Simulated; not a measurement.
# SiC (Moissanite 3C) (F-43m): further runs, part 2 of 2

The steps go on from the part before.

### Step 3. Relaxation of cell and atoms, r2SCAN+D3(BJ)

The input, input.yaml:

```yaml
crystal:
  lattice:
    - [0.0, 2.179, 2.179]
    - [2.179, 0.0, 2.179]
    - [2.179, 2.179, 0.0]
  atoms:
    - { symbol: Si, position: [0.0, 0.0, 0.0] }
    - { symbol: C, position: [0.75, 0.75, 0.75] }
hamiltonian:
  xc: r2scan
  pseudopotentials: { kind: paw }
  dispersion: d3bj
kpoints:
  mp_grid: { grid: [10, 10, 10] }
scf:
  occupations: { method: fermi_dirac, width: 0.05 }
output:
  forces: true
  stress: true
relax:
  f_tol: 0.01
  max_steps: 40
  cell: { stress_tol: 0.05 }
```

Potentials or basis: built-in PAW.

Launch:

```bash
dft run input.yaml --threads 2 --pin off --max-ram 5120MiB --backend cpu --events-out ev --progress --plain --runs-dir out
```

It took 4.3 s on 2 threads of Arm Neoverse V1, shared host; peak memory 0.34 GiB.

It converged, with:

- Free energy: -891.6177 eV
- Relaxed volume: 10.23 Å³/atom
- Relaxed cell: a = 3.070 Å, b = 3.070 Å, c = 3.070 Å, α = 60.00°, β = 60.00°, γ = 60.00°
- Space group after relaxing (to 0.05 Å): F-43m (No. 216)
- Energy gained by relaxing: 0.9 meV/atom
- Ionic steps: 4
- Pressure after relaxing: 0.0 GPa
- Band gap on the k mesh: 1.71 eV

Step by step:
| step | energy change (eV) | largest force (eV/Å) | volume (Å³) |
| --- | --- | --- | --- |
| 1 | 0.0000 | 0.0000 | 20.69 |
| 2 | -0.0014 | 0.0000 | 20.57 |
| 3 | -0.0018 | 0.0000 | 20.47 |
| 4 | -0.0017 | 0.0000 | 20.47 |

Final structure:
```
CELL_PARAMETERS angstrom
0.00000 2.17106 2.17106
2.17106 0.00000 2.17106
2.17106 2.17106 0.00000
ATOMIC_POSITIONS crystal
Si 0.00000 0.00000 0.00000
C 0.75000 0.75000 0.75000
```

Caveat: the plane-wave basis is chosen anew once the cell has moved, so the energies of steps on either side of that aren't comparable; the PAW data sets come from PBE, with cores solved anew for the run's functional, which leaves a small shift of forces and pressure; the dispersion damping was fitted for another functional or another form of the correction.

### Step 4. Relaxation of cell and atoms, BPBE

input.yaml, as its differences from that of step 3:

```diff
@@ -9,5 +9,4 @@
 hamiltonian:
-  xc: r2scan
+  xc: { exchange: b88, correlation: pbe }
   pseudopotentials: { kind: paw }
-  dispersion: d3bj
 kpoints:
@@ -19,2 +18,6 @@
   stress: true
+  write_density: true
+  write_potential: true
+  elf: true
+  volumetric_format: npy
 relax:
```

Potentials or basis: built-in PAW.

Launch:

```bash
dft run input.yaml --threads 2 --pin off --max-ram 5120MiB --backend cpu --events-out ev --progress --plain --runs-dir out
```

Output:

```text
Warning: RAYON_NUM_THREADS=2 ignored (pool sized by the plan → 2); use --threads N
Engine: dft, aarch64-unknown-linux-gnu
Pseudopotentials: kind: paw
Pseudopotential: Si, paw, valence charge 4, recommended cutoff 420 eV (normal), Si.paw
Pseudopotential: C, paw, valence charge 4, recommended cutoff 420 eV (normal), C.paw
Functional definition: unnamed
  exchange = b88_x
  correlation = pbe_c
Crystal: 2 atoms, lattice volume = 20.692 Å³
Basis set: ecut = 420 eV, 411 PW (Γ), exchange–correlation on 48×48×48 points (8 copies of the dense FFT grid, shifted against one another)
Bands: 8, of which v1, the nominal top of the filled ones, is band 4 counted from 1 (3 counted from 0)
Symmetry: 24 space group operations
Space group: F-43m (ITA 216), of the structure as read, at distance tolerance 2.7e-5 Å
k-points: 47 of 1000 (time reversal used)
Non-local potential: Si, projectors of the file, l = 0: 2, l = 1: 2, l = 2: 2
Non-local potential: C, projectors of the file, l = 0: 2, l = 1: 2, l = 2: 1
PAW form: soft (Blöchl's): semilocal exchange-correlation on the pseudo side does not see the compensation charge
[... 87 lines left out ...]
  E_closure    = 0.000000  (closes the sum)
  Σ components = -890.684591   (vs F -890.684591, Δ=0.00e0)
--- Forces (eV/Å), atoms counted from 1 ---
  atom   1  Si     0.00000000     0.00000000     0.00000000
  atom   2  C      0.00000000    -0.00000000    -0.00000000
  max |Σ_I F_I| component: 7.40e-17 eV/Å
--- Stress (GPa, compression-positive) ---
        0.001809       0.000000      -0.000000
       -0.000000       0.001809       0.000000
       -0.000000       0.000000       0.001809
  P = ⅓ Tr σ = 0.0018 GPa (0.018 kbar)
--- Band table (eV; the first three rows and the last of 47) ---
  k-point 0: bands = ["-6.0165", "9.2618", "9.2618", "9.2618", "15.2855", "16.4763", "16.4763", "16.4763"]
  k-point 1: bands = ["-5.8236", "8.2554", "9.1287", "9.1287", "15.5790", "16.7167", "16.7167", "16.7213"]
  k-point 2: bands = ["-5.2539", "6.1517", "8.8232", "8.8232", "15.3232", "17.0785", "17.0785", "17.8935"]
  k-point 46: bands = ["-0.8828", "2.1653", "4.5352", "4.7542", "13.9334", "17.2218", "19.1661", "20.3290"]
--- Relaxed structure (4 steps of the walk, 4 accepted, 2 SCFs on fresh bases) ---
  F+E_penalty+E_count = -890.68459148 eV   max|allowed force component| = 9.252e-17 eV/Å   (the final SCF, on the basis selected at the relaxed cell)
  cell:  # Å, volume = 21.0171 Å³
    - [-1.3261913189592185e-33, 2.190353602660153, 2.190353602660153]
    - [2.190353602660153, 5.088422981545931e-34, 2.190353602660153]
    - [2.190353602660153, 2.190353602660153, 3.0502781998280557e-34]
  atoms:
    - { symbol: Si, position: [3.5354381723492166e-34, -4.0141954248548396e-34, -2.1728213767562895e-34] }
    - { symbol: C, position: [0.7499999999999998, 0.7499999999999998, 0.7499999999999998] }
```

v_z.tsv:

```text
# z_ang	v_es[eV]	v_tot[eV]
# format = dft-planar-average/11
# xc	{"exchange":"b88","correlation":"pbe","exx":null}
# density_cutoff_ev	1680
# datasets	Si=:simpson_from_first_knot:soft:shift=-64326	C=:simpson_from_first_knot:soft:shift=12952
# lattice	-0.000000000	2.190353603	2.190353603
# lattice	2.190353603	0.000000000	2.190353603
# lattice	2.190353603	2.190353603	0.000000000
# sites	2
# site	14	-0.000000000	0.000000000	-0.000000000
# site	6	3.285530404	3.285530404	3.285530404
0.000000	-4.319979e0	-1.732383e1
0.129068	-3.410324e0	-1.586117e1
0.258136	-2.217308e0	-1.401016e1
0.387203	-6.418928e-1	-1.170720e1
0.516271	1.269895e0	-9.059181e0
0.645339	3.407314e0	-6.310793e0
[... 16 lines left out ...]
2.839492	-5.700097e0	-1.934106e1
2.968560	-5.102314e0	-1.851345e1
```

Run time: 3.9 s. Hardware: 2 threads of Arm Neoverse V1, shared host; peak memory 0.28 GiB.

Results:

| Item | Value |
| --- | --- |
| Free energy | -890.6846 eV |
| Relaxed volume | 10.51 Å³/atom |
| Relaxed cell | a = 3.098 Å, b = 3.098 Å, c = 3.098 Å, α = 60.00°, β = 60.00°, γ = 60.00° |
| Space group after relaxing (to 0.05 Å) | F-43m (No. 216) |
| Energy gained by relaxing | 1.7 meV/atom |
| Ionic steps | 6 |
| Pressure after relaxing | 0.0 GPa |
| Band gap on the k mesh | 1.38 eV, indirect (least direct gap 4.54 eV) |

Step by step:
| step | energy change (eV) | largest force (eV/Å) | volume (Å³) |
| --- | --- | --- | --- |
| 1 | 0.0000 | 0.0000 | 20.69 |
| 2 | -0.0023 | 0.0000 | 20.86 |
| 3 | -0.0028 | 0.0000 | 21.01 |
| 4 | -0.0034 | 0.0000 | 21.01 |
| 5 | -0.0034 | 0.0000 | 21.02 |
| 6 | -0.0034 | 0.0000 | 21.02 |

Final structure:
```xyz
2
Lattice="0.0000 2.1904 2.1904 2.1904 0.0000 2.1904 2.1904 2.1904 0.0000" Properties=species:S:1:pos:R:3 pbc="T T T"
Si    0.0000    0.0000    0.0000
C     3.2855    3.2855    3.2855
```

Caveat: the plane-wave basis is chosen anew once the cell has moved, so the energies of steps on either side of that aren't comparable; the PAW data sets come from PBE, with cores solved anew for the run's functional, which leaves a small shift of forces and pressure. A k mesh can miss the band edges.

### Step 5. Single point, PBE

The input, input.yaml:

```yaml
crystal:
  lattice:
    - [0.0, 2.179, 2.179]
    - [2.179, 0.0, 2.179]
    - [2.179, 2.179, 0.0]
  atoms:
    - { symbol: Si, position: [0.0, 0.0, 0.0] }
    - { symbol: C, position: [0.75, 0.75, 0.75] }
hamiltonian:
  xc: pbe
  pseudopotentials: { kind: paw }
kpoints:
  mp_grid: { grid: [10, 10, 10] }
scf:
  occupations: { method: fermi_dirac, width: 0.05 }
basis:
  ecutwfc: "250 eV"
output:
  forces: true
  stress: true
  eigenvalues: true
```

Launch:

```bash
dft run input.yaml --threads 2 --pin off --max-ram 5120MiB --backend cpu --events-out ev --progress --plain --runs-dir out
```

It took 0.49 s on 2 threads of Arm Neoverse V1, shared host; peak memory 0.24 GiB.

It converged, with:

| Property | Result |
| --- | --- |
| Free energy | -886.6344 eV |
| Pressure | 4.9 GPa |
| Band gap on the k mesh | 1.27 eV, indirect (least direct gap 4.52 eV) |

Levels at points of the mesh, in eV from the valence-band top:
```tsv
k point	band 1	band 2	band 3	band 4	band 5	band 6	band 7	band 8
(0.00, 0.00, 0.00)	-15.54	0.00	0.00	0.00	6.02	7.26	7.26	7.26
(0.00, 0.00, -0.50)	-12.00	-8.63	-1.07	-1.07	5.30	7.17	7.17	10.04
(0.00, -0.50, -0.50)	-10.56	-7.88	-3.26	-3.26	1.27	4.25	14.03	14.03
```

Caveat: the pressure holds a Pulay correction of +16.0 GPa for the finite cutoff; the cutoff lies under the one recommended for these potentials.

### Step 6. Single point, PBE

input.yaml, as its differences from that of step 5:

```diff
@@ -12,7 +12,5 @@
 kpoints:
-  mp_grid: { grid: [10, 10, 10] }
+  mp_grid: { grid: [8, 8, 8] }
 scf:
   occupations: { method: fermi_dirac, width: 0.05 }
-basis:
-  ecutwfc: "250 eV"
 output:
```

Potentials or basis: built-in PAW.

Launch:

```bash
dft run input.yaml --threads 2 --pin off --max-ram 5120MiB --backend cpu --events-out ev --progress --plain --runs-dir out
```

Wall time 0.55 s (2 threads of Arm Neoverse V1, shared host); peak memory 0.25 GiB.

Results (log left out):

```
Free energy            : -887.1559 eV
Pressure               : 3.3 GPa
Band gap on the k mesh : 1.36 eV, indirect (least direct gap 4.55 eV)
```

Levels at points of the mesh, in eV from the valence-band top:
```
             k point  band 1  band 2  band 3  band 4  band 5  band 6  band 7  band 8
  (0.00, 0.00, 0.00)  -15.40    0.00    0.00    0.00    6.21    7.31    7.31    7.31
 (0.00, 0.00, -0.50)  -11.84   -8.54   -1.05   -1.05    5.43    7.23    7.23   10.04
(0.00, -0.50, -0.50)  -10.38   -7.80   -3.19   -3.19    1.36    4.32   14.02   14.02
```

### Step 7. Summary

| task | level | cell | k mesh | cutoff (eV) | gap on the mesh (eV) | pressure (GPa) | relaxed volume (Å³/atom) |
| --- | --- | --- | --- | --- | --- | --- | --- |
| relaxation of cell and atoms | BLYP | relaxed | 10 × 10 × 10 | 420 | 1.73 | 0.0 | 10.73 |
| relaxation of cell and atoms | r2SCAN+D3(BJ) | relaxed | 10 × 10 × 10 | 500 | 1.71 | 0.0 | 10.23 |
| relaxation of cell and atoms | BPBE | relaxed | 10 × 10 × 10 | 420 | 1.38 | 0.0 | 10.51 |
| single point | PBE | as given | 10 × 10 × 10 | 250 | 1.27 | 4.9 | - |
| single point | PBE | as given | 8 × 8 × 8 | 420 | 1.36 | 3.3 | - |

Alike in all rows: potentials or basis built-in PAW; no spin polarisation; smearing fermi-dirac 0.05 eV.

Caveats: the plane-wave basis is chosen anew once the cell has moved, so the energies of steps on either side of that aren't comparable (some runs); the PAW data sets come from PBE, with cores solved anew for the run's functional, which leaves a small shift of forces and pressure (some runs); the dispersion damping was fitted for another functional or another form of the correction (some runs); the pressure holds a Pulay correction of +16.0 GPa for the finite cutoff (some runs); the cutoff lies under the one recommended for these potentials (some runs).

Absolute energies hang on the potentials; compare differences alone.

### Step 8. Against experiment

Step 5. A measured gap of SiC is 2.4 eV (indirect; quoted in “Insight into the structural, elastic and electronic properties of a new orthorhombic 6O-SiC polytype”, 2020, pmc:7200658); the calculated 1.27 eV misses it by -1.13 eV. The value is that of PBE on a finite k mesh, which can miss the band edges, without temperature or zero-point motion. Semilocal functionals fall short of measured gaps as a rule.

Step 6. A measured gap of SiC is 2.4 eV (indirect; quoted in “Insight into the structural, elastic and electronic properties of a new orthorhombic 6O-SiC polytype”, 2020, pmc:7200658); the calculated 1.36 eV misses it by -1.04 eV. The value is that of PBE on a finite k mesh, which can miss the band edges, without temperature or zero-point motion. Semilocal functionals fall short of measured gaps as a rule.
